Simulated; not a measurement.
A plane-wave DFT run (scalar-relativistic PAW potentials unless the input names others): input and command.

```yaml
crystal:
  lattice:
    - [3.0233746498, 0.0, 0.0]
    - [-1.5116873249, 2.6183192519, 0.0]
    - [0.0, 0.0, 4.8146727363]
  atoms:
    - { symbol: Ta, position: [0.3333333333, 0.6666666667, 0.2573759101] }
    - { symbol: Ta, position: [0.6666666667, 0.3333333333, 0.7426240899] }
    - { symbol: C, position: [0.0, 0.0, 0.0] }
basis:
  ecutwfc: 420
kpoints:
  mp_grid: { grid: [18, 18, 8] }
hamiltonian:
  xc: pbe
  hubbard: { sites: [{ species: Ta, l: f, u_eff: 4.0 }] }
scf:
  occupations: { method: gaussian, width: 0.1 }
  max_iter: 80
output:
  forces: true
  eigenvalues: true
  stress: true
```

```bash
dft run input.yaml --threads 1 --pin off --max-ram 2560MiB --backend cpu --events-out ev --progress --plain --runs-dir out
```

Q: What is wrong with this input?

A: The program refuses it, because of a U on a shell that isn't there (hamiltonian.hubbard: not typed → {"sites": [{"species": "Ta", "l": "f", "u_eff": 4.0}]}). Without that key it is accepted.

Abridged log:
```
Error: inconsistent input (hamiltonian.hubbard.sites[].l, hamiltonian.hubbard.sites[].shell): hamiltonian.hubbard: the Ta pseudopotential carries no l=3 pseudo-atomic shell — pick an l its table provides
```